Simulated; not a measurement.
# Two states of FeAgO₂

```
Ag O Fe
1.0
     0.00000    1.73341   12.24349
    -1.50118   -0.86671   12.24349
     1.50118   -0.86671   12.24349
Ag O Fe
2 4 2
Direct
  0.00000 0.00000 0.00000
  0.50000 0.50000 0.50000
  0.05560 0.05560 0.05560
  0.55560 0.55560 0.55560
  0.44440 0.44440 0.44440
  0.94440 0.94440 0.94440
  0.25000 0.25000 0.25000
  0.75000 0.75000 0.75000
```

Level: PBE; 420 eV; 7×7×7 Γ-centred mesh; fermi-dirac occupations (width 0.1 eV); the program, fixed geometry.

State A: Fe7 up, Fe8 up (collinear spin). State B: Fe7 up, Fe8 down (collinear spin).

**Question.** Compare the two self-consistent states.

**Answer.** State A is lower by 1.6 meV an atom at zero smearing; in free energy at this smearing B lies +0.9 meV an atom from A. So small a gap isn't resolved on this mesh where a state is a metal.

```tsv
state	free energy (meV/atom)	largest moment in a small sphere (μB)	net moment (μB/cell)	gap on mesh (eV)	pressure (GPa)	largest force (eV/Å)
A	0.0	0.99	2.15	metal	-7.4	1.66
B	0.9	1.01	0.00	metal	-7.3	1.64
```

Origin: a database entry at a rescaled volume. Caveats: semilocal functionals often miss the gap of such magnets; the k mesh is coarse if the cell is a metal; atoms or cell far from equilibrium.

Of two timed runs behind this (inputs of 8 atoms), the shorter took 95 s of wall time and the longer 2.8 min, on one thread (processor not recorded). The program was a development build.
